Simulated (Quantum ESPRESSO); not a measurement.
# BaMn2Sb2 (I4/mmm) in Quantum ESPRESSO: band structure with PBEsol

Aim: the band structure of BaMn2Sb2 with PBEsol.

Everything below comes from runs of Quantum ESPRESSO 7.5. Logs are shortened: lines on timing, memory, paths and dates and some standing lists are left out, and cuts for length are marked.

**Measured values to compare with.**

From “Structure-Property Relationship in Layered BaMn2Sb2 and Ba2Mn3Sb2O2”, 2019, arxiv:1901.01320, for a bulk crystal of BaMn2Sb2: band gap 0.411 eV (from transport).

How close the calculation comes is told below.

## (1) The crystal as given

It takes space group I4/mmm (No. 139, tetragonal). The conventional cell has a = 4.530 Å, b = 4.530 Å, c = 12.944 Å, α = 90.00°, β = 90.00°, γ = 90.00°. Ba (site symmetry 4/mmm) is surrounded by 8 Sb at 3.66 Å and 8 Mn at 3.95 Å. Sb (site symmetry 4mm) is surrounded by 4 Mn at 2.70 Å. Mn (site symmetry -4m2) has 4 Sb at 2.70 Å as nearest neighbours.

The cell is a database's computed one.

## (2) Band structure, PBEsol, collinear spin, ferromagnetic start

Contents of pw.in:

```
&CONTROL
  calculation = 'scf'
  prefix = 'pwscf'
  outdir = './tmp'
  pseudo_dir = './pseudo'
  tprnfor = .true.
  tstress = .true.
  disk_io = 'low'
/
&SYSTEM
  ibrav = 0
  celldm(1) = 8
  nat = 5
  ntyp = 3
  ecutwfc = 45
  ecutrho = 360
  nbnd = 49
  occupations = 'smearing'
  smearing = 'fd'
  degauss = 0.00367493
  nspin = 2
  starting_magnetization(1) = 0
  starting_magnetization(2) = 0
  starting_magnetization(3) = 0.2667
/
&ELECTRONS
  conv_thr = 1d-09
  electron_maxstep = 120
  mixing_beta = 0.3
/
ATOMIC_SPECIES
Ba   137.3270 ba_pbesol_v1.uspp.F.UPF
Sb   121.7600 sb_pbesol_v1.4.uspp.F.UPF
Mn    54.9380 mn_pbesol_v1.5.uspp.F.UPF
CELL_PARAMETERS alat
 -0.5350648500468   0.5350648500468   1.5287676478349
  0.5350648500468  -0.5350648500468   1.5287676478349
  0.5350648500468   0.5350648500468  -1.5287676478349
ATOMIC_POSITIONS crystal
Ba     0.0000000000    0.0000000000    0.0000000000
Sb     0.3637670000    0.3637670000    0.0000000000
Sb     0.6362330000    0.6362330000    0.0000000000
Mn     0.2500000000    0.7500000000    0.5000000000
Mn     0.7500000000    0.2500000000    0.5000000000
K_POINTS automatic
8 8 8 0 0 0
```

Contents of bands.in:

```
&CONTROL
  calculation = 'bands'
  prefix = 'pwscf'
  outdir = './tmp'
  pseudo_dir = './pseudo'
  disk_io = 'low'
  verbosity = 'high'
/
&SYSTEM
  ibrav = 0
  celldm(1) = 8
  nat = 5
  ntyp = 3
  ecutwfc = 45
  ecutrho = 360
  nbnd = 49
  occupations = 'smearing'
  smearing = 'fd'
  degauss = 0.00367493
  nspin = 2
  starting_magnetization(1) = 0
  starting_magnetization(2) = 0
  starting_magnetization(3) = 0.2667
/
&ELECTRONS
  conv_thr = 1d-08
  electron_maxstep = 120
  mixing_beta = 0.3
  diago_full_acc = .true.
  startingwfc = 'random'
/
ATOMIC_SPECIES
Ba   137.3270 ba_pbesol_v1.uspp.F.UPF
Sb   121.7600 sb_pbesol_v1.4.uspp.F.UPF
Mn    54.9380 mn_pbesol_v1.5.uspp.F.UPF
CELL_PARAMETERS alat
 -0.5350648500468   0.5350648500468   1.5287676478349
  0.5350648500468  -0.5350648500468   1.5287676478349
  0.5350648500468   0.5350648500468  -1.5287676478349
ATOMIC_POSITIONS crystal
Ba     0.0000000000    0.0000000000    0.0000000000
Sb     0.3637670000    0.3637670000    0.0000000000
Sb     0.6362330000    0.6362330000    0.0000000000
Mn     0.2500000000    0.7500000000    0.5000000000
Mn     0.7500000000    0.2500000000    0.5000000000
K_POINTS crystal
60
 0.0000000000  0.0000000000  0.0000000000 1
 0.0000000000  0.0000000000  0.0555555556 1
 0.0000000000  0.0000000000  0.1111111111 1
 0.0000000000  0.0000000000  0.1666666667 1
 0.0000000000  0.0000000000  0.2222222222 1
 0.0000000000  0.0000000000  0.2777777778 1
 0.0000000000  0.0000000000  0.3333333333 1
 0.0000000000  0.0000000000  0.3888888889 1
 0.0000000000  0.0000000000  0.4444444444 1
 0.0000000000  0.0000000000  0.5000000000 1
-0.0612491239  0.0612491239  0.5000000000 1
-0.1051242115  0.1051242115  0.4561249124 1
-0.1489992991  0.1489992991  0.4122498248 1
-0.1928743867  0.1928743867  0.3683747372 1
-0.2367494743  0.2367494743  0.3244996496 1
-0.2806245620  0.2806245620  0.2806245620 1
-0.2405353388  0.2405353388  0.2405353388 1
-0.2004461157  0.2004461157  0.2004461157 1
-0.1603568925  0.1603568925  0.1603568925 1
-0.1202676694  0.1202676694  0.1202676694 1
-0.0801784463  0.0801784463  0.0801784463 1
-0.0400892231  0.0400892231  0.0400892231 1
 0.0000000000  0.0000000000  0.0000000000 1
 0.1250000000  0.1250000000 -0.1250000000 1
 0.2500000000  0.2500000000 -0.2500000000 1
 0.3750000000  0.3750000000 -0.3750000000 1
 0.5000000000  0.5000000000 -0.5000000000 1
 0.4634374270  0.5365625730 -0.4634374270 1
 0.4268748540  0.5731251460 -0.4268748540 1
 0.3903122810  0.6096877190 -0.3903122810 1
 0.3537497080  0.6462502920 -0.3537497080 1
 0.3171871350  0.6828128650 -0.3171871350 1
 0.2806245620  0.7193754380 -0.2806245620 1
 0.1403122810  0.6096877190 -0.1403122810 1
 0.0000000000  0.5000000000  0.0000000000 1
 0.0312500000  0.4687500000  0.0312500000 1
 0.0625000000  0.4375000000  0.0625000000 1
 0.0937500000  0.4062500000  0.0937500000 1
 0.1250000000  0.3750000000  0.1250000000 1
 0.1562500000  0.3437500000  0.1562500000 1
 0.1875000000  0.3125000000  0.1875000000 1
 0.2187500000  0.2812500000  0.2187500000 1
 0.2500000000  0.2500000000  0.2500000000 1
 0.3333333333  0.3333333333  0.1462502920 1
 0.4166666667  0.4166666667  0.0425005841 1
 0.5000000000  0.5000000000 -0.0612491239 1
 0.5000000000  0.5000000000 -0.1011355672 1
 0.5000000000  0.5000000000 -0.1410220105 1
 0.5000000000  0.5000000000 -0.1809084538 1
 0.5000000000  0.5000000000 -0.2207948970 1
 0.5000000000  0.5000000000 -0.2606813403 1
 0.5000000000  0.5000000000 -0.3005677836 1
 0.5000000000  0.5000000000 -0.3404542269 1
 0.5000000000  0.5000000000 -0.3803406702 1
 0.5000000000  0.5000000000 -0.4202271134 1
 0.5000000000  0.5000000000 -0.4601135567 1
 0.5000000000  0.5000000000 -0.5000000000 1
 0.0000000000  0.0000000000  0.5000000000 1
 0.1250000000  0.1250000000  0.3750000000 1
 0.2500000000  0.2500000000  0.2500000000 1
```

Potentials or basis: GBRV 1.5 PBEsol.

Run with:

```sh
$ OMP_NUM_THREADS=1 mpirun -n 2 pw.x -nk 2 -in pw.in > pw.out
$ OMP_NUM_THREADS=1 mpirun -n 2 pw.x -nk 2 -in bands.in > bands.out
```

pw.out:

```text
This program is part of the open-source Quantum ESPRESSO suite
     for quantum simulation of materials; please cite
         "P. Giannozzi et al., J. Phys.:Condens. Matter 21 395502 (2009);
         "P. Giannozzi et al., J. Phys.:Condens. Matter 29 465901 (2017);
         "P. Giannozzi et al., J. Chem. Phys. 152 154105 (2020);
     in publications or presentations arising from this work. More details at

     Message from routine setup:
     using ibrav=0 with symmetry is DISCOURAGED, use correct ibrav instead

     K-points division:     npool     =       2
     Subspace diagonalization in iterative solution of the eigenvalue problem:
     a serial algorithm will be used

     G-vector sticks info
     --------------------
     sticks:   dense  smooth     PW     G-vecs:    dense   smooth      PW
     Sum        4249    2121    705               103401    36545    7143

     Using Slab Decomposition

     bravais-lattice index     =            0
     lattice parameter (alat)  =       8.0000  a.u.
     unit-cell volume          =     896.3637 (a.u.)^3
     number of atoms/cell      =            5
     number of atomic types    =            3
     number of electrons       =        70.00
     number of Kohn-Sham states=           49
     kinetic-energy cutoff     =      45.0000  Ry
     charge density cutoff     =     360.0000  Ry
     scf convergence threshold =      1.0E-09
     mixing beta               =       0.3000
     number of iterations used =            8  plain     mixing
     Exchange-correlation= SLA  PW   PSX  PSC
                           (   1   4  10   8   0   0   0)

     celldm(1)=   8.000000  celldm(2)=   0.000000  celldm(3)=   0.000000
     celldm(4)=   0.000000  celldm(5)=   0.000000  celldm(6)=   0.000000

     crystal axes: (cart. coord. in units of alat)
               a(1) = (  -0.535065   0.535065   1.528768 )
               a(2) = (   0.535065  -0.535065   1.528768 )
               a(3) = (   0.535065   0.535065  -1.528768 )

     reciprocal axes: (cart. coord. in units 2 pi/alat)
               b(1) = ( -0.000000  0.934466  0.327061 )
               b(2) = (  0.934466 -0.000000  0.327061 )
               b(3) = (  0.934466  0.934466  0.000000 )

     PseudoPot. # 1 for Ba read from file:
     ba_pbesol_v1.uspp.F.UPF
     Pseudo is Ultrasoft + core correction, Zval = 10.0
     Generated by new atomic code, or converted to UPF format
     Using radial grid of  907 points,  7 beta functions with:
                l(1) =   0
                l(2) =   0
                l(3) =   1
                l(4) =   1
                l(5) =   2
                l(6) =   2
                l(7) =   3
     Q(r) pseudized with  6 coefficients,  rinner =    1.700   1.700   1.700
                                                       1.700   1.700   1.700
                                                       1.700

     PseudoPot. # 2 for Sb read from file:
     sb_pbesol_v1.4.uspp.F.UPF
     Pseudo is Ultrasoft + core correction, Zval = 15.0
     Generated by new atomic code, or converted to UPF format
     Using radial grid of  891 points,  6 beta functions with:
                l(1) =   0
                l(2) =   0
                l(3) =   1
                l(4) =   1
                l(5) =   2
                l(6) =   2
     Q(r) pseudized with  8 coefficients,  rinner =    1.350   1.350   1.350
                                                       1.350   1.350

     PseudoPot. # 3 for Mn read from file:
     mn_pbesol_v1.5.uspp.F.UPF
     Pseudo is Ultrasoft + core correction, Zval = 15.0
     Generated by new atomic code, or converted to UPF format
     Using radial grid of  859 points,  6 beta functions with:
                l(1) =   0
                l(2) =   0
                l(3) =   1
                l(4) =   1
                l(5) =   2
                l(6) =   2
     Q(r) pseudized with  8 coefficients,  rinner =    0.950   0.950   0.950
                                                       0.950   0.950

     atomic species   valence    mass     pseudopotential
     Ba               10.00   137.32700     Ba( 1.00)
     Sb               15.00   121.76000     Sb( 1.00)
     Mn               15.00    54.93800     Mn( 1.00)

     Starting magnetic structure
     atomic species   magnetization
     Ba              0.000
     Sb              0.000
     Mn              0.267

     16 Sym. Ops., with inversion, found

   Cartesian axes

     site n.     atom                  positions (alat units)
         1        Ba     tau(   1) = (   0.0000000   0.0000000   0.0000000  )
         2        Sb     tau(   2) = (   0.0000000  -0.0000000   1.1122304  )
         3        Sb     tau(   3) = (  -0.0000000   0.0000000   1.9453049  )
         4        Mn     tau(   4) = (   0.5350649   0.0000000   0.7643838  )
         5        Mn     tau(   5) = (   0.0000000   0.5350649   0.7643838  )

     number of k points=    59  Fermi-Dirac smearing, width (Ry)=  0.0037
                       cart. coord. in units 2pi/alat
        k(    1) = (   0.0000000   0.0000000   0.0000000), wk =   0.0019531
        k(    2) = (   0.1168083   0.1168083   0.0000000), wk =   0.0078125
        k(    3) = (   0.2336165   0.2336165   0.0000000), wk =   0.0078125
        k(    4) = (   0.3504248   0.3504248   0.0000000), wk =   0.0078125
        k(    5) = (  -0.4672331  -0.4672331   0.0000000), wk =   0.0039062
        k(    6) = (   0.1168083  -0.0000000   0.0408826), wk =   0.0156250
[... 51 lines left out ...]
        k(   58) = (  -0.8176579  -0.1168083  -0.0000000), wk =   0.0078125
        k(   59) = (  -0.9344662  -0.9344662  -0.3270608), wk =   0.0019531

     Dense  grid:   103401 G-vectors     FFT dimensions: (  90,  90,  90)

     Smooth grid:    36545 G-vectors     FFT dimensions: (  60,  60,  60)

     Check: negative core charge=   -0.000007
     Generating pointlists ...
     new r_m :   0.3563 (alat units)  2.8504 (a.u.) for type    1
     new r_m :   0.2633 (alat units)  2.1060 (a.u.) for type    2
     new r_m :   0.2633 (alat units)  2.1060 (a.u.) for type    3

     Initial potential from superposition of free atoms

     starting charge      66.9860, renormalised to      70.0000

     negative rho (up, down):  5.063E-02 5.064E-02
     Starting wfcs are   57 randomized atomic wfcs

     Self-consistent Calculation

     iteration #  1     ecut=    45.00 Ry     beta= 0.30
     Davidson diagonalization with overlap
     ethr =  1.00E-02,  avg # of iterations =  4.4

     negative rho (up, down):  4.557E-02 4.569E-02

     total energy              =    -855.84725498 Ry
     estimated scf accuracy    <      16.62628542 Ry

     total magnetization       =     3.93 Bohr mag/cell
     absolute magnetization    =     4.22 Bohr mag/cell

     iteration #  2     ecut=    45.00 Ry     beta= 0.30
     Davidson diagonalization with overlap
     ethr =  1.00E-02,  avg # of iterations =  3.6

     negative rho (up, down):  4.499E-02 4.507E-02
[... 55 lines left out ...]
     iteration #  7     ecut=    45.00 Ry     beta= 0.30
     Davidson diagonalization with overlap
     ethr =  6.31E-06,  avg # of iterations =  3.9

     negative rho (up, down):  4.391E-02 4.452E-02

     total energy              =    -861.62322692 Ry
     estimated scf accuracy    <       0.00177932 Ry

     total magnetization       =     7.48 Bohr mag/cell
     absolute magnetization    =     7.87 Bohr mag/cell

     iteration #  8     ecut=    45.00 Ry     beta= 0.30
     Davidson diagonalization with overlap
     c_bands:  1 eigenvalues not converged
     ethr =  2.54E-06,  avg # of iterations =  3.5

     negative rho (up, down):  4.380E-02 4.448E-02

     total energy              =    -861.62385395 Ry
     estimated scf accuracy    <       0.00032598 Ry

     total magnetization       =     7.61 Bohr mag/cell
     absolute magnetization    =     8.00 Bohr mag/cell

     iteration #  9     ecut=    45.00 Ry     beta= 0.30
     Davidson diagonalization with overlap
     ethr =  4.66E-07,  avg # of iterations =  2.3

     negative rho (up, down):  4.366E-02 4.441E-02

     total energy              =    -861.62393999 Ry
     estimated scf accuracy    <       0.00014733 Ry
[... 58 lines left out ...]
     total energy              =    -861.62399576 Ry
     estimated scf accuracy    <       0.00000003 Ry

     total magnetization       =     7.74 Bohr mag/cell
     absolute magnetization    =     8.13 Bohr mag/cell

     iteration # 15     ecut=    45.00 Ry     beta= 0.30
     Davidson diagonalization with overlap
     ethr =  3.75E-11,  avg # of iterations =  2.9

     negative rho (up, down):  4.367E-02 4.446E-02

     Magnetic moment per site  (integrated on atomic sphere of radius R)
     atom   1 (R=0.356)  charge=  8.1936  magn=  0.0499
     atom   2 (R=0.263)  charge= 12.2935  magn= -0.0489
     atom   3 (R=0.263)  charge= 12.2935  magn= -0.0489
     atom   4 (R=0.263)  charge= 13.5056  magn=  3.6219
     atom   5 (R=0.263)  charge= 13.5056  magn=  3.6219

     End of self-consistent calculation

     Number of k-points >= 100: set verbosity='high' to print the bands.

     the Fermi energy is    10.6515 ev

!    total energy              =    -861.62399577 Ry
     estimated scf accuracy    <          9.4E-10 Ry
     smearing contrib. (-TS)   =      -0.00290179 Ry
     internal energy E=F+TS    =    -861.62109398 Ry

     The total energy is F=E-TS. E is the sum of the following terms:
     one-electron contribution =    -528.06561413 Ry
     hartree contribution      =     294.52351130 Ry
     xc contribution           =    -167.64240090 Ry
     ewald contribution        =    -460.43659025 Ry

     total magnetization       =     7.74 Bohr mag/cell
     absolute magnetization    =     8.13 Bohr mag/cell

     convergence has been achieved in  15 iterations

     negative rho (up, down):  4.367E-02 4.446E-02

     Forces acting on atoms (cartesian axes, Ry/au):

     atom    1 type  1   force =     0.00000000    0.00000000    0.00000000
     atom    2 type  2   force =    -0.00000000   -0.00000000   -0.00414825
     atom    3 type  2   force =     0.00000000    0.00000000    0.00414825
     atom    4 type  3   force =     0.00000000    0.00000000    0.00000000
     atom    5 type  3   force =    -0.00000000   -0.00000000    0.00000000

     Total force =     0.005867     Total SCF correction =     0.000033

     Computing stress (Cartesian axis) and pressure

     negative rho (up, down):  4.367E-02 4.446E-02
          total   stress  (Ry/bohr**3)                   (kbar)     P=      -26.15
  -0.00018680  -0.00000000  -0.00000000          -27.48       -0.00       -0.00
  -0.00000000  -0.00018680  -0.00000000           -0.00      -27.48       -0.00
  -0.00000000  -0.00000000  -0.00015975           -0.00       -0.00      -23.50

=------------------------------------------------------------------------------=
   JOB DONE.
=------------------------------------------------------------------------------=
```

Wall time 19 min (2 MPI ranks of Arm Neoverse V2, shared host); peak memory 1.3 GiB.

Results:

- Free energy: -11722.9917 eV
- Pressure: -2.6 GPa
- Largest force: 0.107 eV/Å
- Band gap on the k mesh: none (metal or under the smearing width)
- Net moment: 7.74 μB per cell
- Absolute moment: 8.13 μB per cell
- Site moments: Ba +0.05; Sb -0.05; Mn +3.62 μB
- Valence electrons inside the program's atomic spheres: Ba 8.19; Sb 12.29; Mn 13.51

Forces in eV/Å, atoms in the order of the input:
```
Ba   0.000  0.000  0.000
Sb   0.000  0.000 -0.107
Sb   0.000  0.000  0.107
Mn   0.000  0.000  0.000
Mn   0.000  0.000  0.000
```

Levels at the corners of the path, in eV from the Fermi level:
Spin up:
| point | band 37 | band 38 | band 39 | band 40 | band 41 | band 42 |
| --- | --- | --- | --- | --- | --- | --- |
| Γ | -1.43 | 0.13 | 0.83 | 0.83 | 2.03 | 2.10 |
| X | -1.66 | -1.24 | -1.22 | -0.87 | 2.37 | 3.12 |
| Y | -1.64 | -1.34 | -1.22 | -0.74 | 2.46 | 3.03 |
| S | -0.86 | -0.51 | 0.75 | 0.78 | 1.22 | 2.02 |
| Γ | -1.43 | 0.13 | 0.83 | 0.83 | 2.03 | 2.10 |
| Z | -0.97 | -0.95 | 0.30 | 1.04 | 1.04 | 1.76 |
| S1 | -0.86 | -0.51 | 0.75 | 0.78 | 1.22 | 2.02 |
| N | -0.44 | -0.34 | -0.16 | 0.54 | 1.92 | 2.35 |
| P | -1.81 | -1.23 | -1.23 | -0.99 | 3.17 | 3.28 |
| Y1 | -1.64 | -1.34 | -1.22 | -0.74 | 2.46 | 3.03 |
| Z | -0.97 | -0.95 | 0.30 | 1.04 | 1.04 | 1.76 |
| X | -1.66 | -1.24 | -1.22 | -0.87 | 2.37 | 3.12 |
| P | -1.81 | -1.23 | -1.23 | -0.99 | 3.17 | 3.28 |
Spin down:
```csv
point,band 29,band 30,band 31,band 32,band 33,band 34
Γ,-2.00,-1.70,-0.38,0.44,0.54,0.59
X,-2.31,-0.95,-0.67,0.05,0.11,0.38
Y,-2.40,-1.06,-0.60,0.02,0.13,0.49
S,-1.83,-1.36,0.09,0.11,0.52,0.53
Γ,-2.00,-1.70,-0.38,0.44,0.54,0.59
Z,-2.07,-2.07,-0.37,-0.34,-0.11,1.29
S1,-1.83,-1.36,0.09,0.11,0.52,0.53
N,-1.83,-1.57,0.22,0.39,0.46,0.51
P,-2.45,-1.35,-0.15,0.07,0.07,0.23
Y1,-2.40,-1.06,-0.60,0.02,0.13,0.49
Z,-2.07,-2.07,-0.37,-0.34,-0.11,1.29
X,-2.31,-0.95,-0.67,0.05,0.11,0.38
P,-2.45,-1.35,-0.15,0.07,0.07,0.23
```

Caveat: spin-orbit coupling is left out, which moves the levels of the heavy elements; only a ferromagnetic start was run, and an antiferromagnetic order may lie lower in energy.

## (3) Against experiment

Step 2. Against the measured gap of BaMn2Sb2, 0.411 eV (from transport; “Structure-Property Relationship in Layered BaMn2Sb2 and Ba2Mn3Sb2O2”, 2019, arxiv:1901.01320), the calculated 0.00 eV is off by -0.41 eV. Spin-orbit coupling on Ba, Sb is left out. The value is that of PBEsol on a finite k mesh, which can miss the band edges, without temperature or zero-point motion. Semilocal functionals fall short of measured gaps as a rule. The run's magnetic order (collinear spin, ferromagnetic start) needn't be the measured crystal's. The cell is a database's relaxed one, not the measured one, which moves gaps too.
